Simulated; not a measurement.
# CsH: energy along a strain

CsH, Fm-3m, a = 6.376 Å (as given, not relaxed at this level: -0.5 GPa). The program: PBEsol, PAW, 420 eV, Γ-centred 8×8×8 mesh on 2 atoms, Gaussian smearing 0.05 eV; no spin polarisation. Cell vectors (Å): 0.000 3.188 3.188; 3.188 0.000 3.188; 3.188 3.188 0.000. The cell is strained by x per cent times the pattern (0 0 0 0 0 1) in the order xx yy zz yz xz xy (engineering shears), with fractional coordinates held. y is the free energy over the start, V0 = 32.401 Å³/atom. Symmetry makes y even in x. Points with a strain past 8.5 % were computed too (4) and aren't used here.

| x (%) | y (meV/atom) |
| --- | --- |
| -7.50 | 3.04 |
| 0.00 | 0.00 |
| 1.87 | 0.19 |
| 3.75 | 0.76 |
| 5.62 | ? |

Question: Fit y = c2 x² + c4 x⁴ to the other rows, get the stiffness along the pattern, and predict the missing energy.

Answer: Least squares on the rows shown. y = 0.05407 x² − 4.896×10⁻⁷ x⁴. The clamped-ion stiffness p·C·p = 2 × 0.5407 eV × 160.2 / 32.401 Å³ = 5.3 GPa, which is C66 in these axes (C44 of the cubic crystal) (second derivative at the start, which stands under stress). At x = 5.62 the fit asked for gives 1.71 meV/atom. The run gave 1.70 meV/atom, so the fit is 0.01 meV/atom too high, a small miss on the scale of the series.

Cost: 9 of the runs behind this (PBEsol single point; inputs of 2 atoms) took 1.3 to 4.5 s of wall time each (median 3.4 s), on one thread (processor not recorded). The program was a development build.
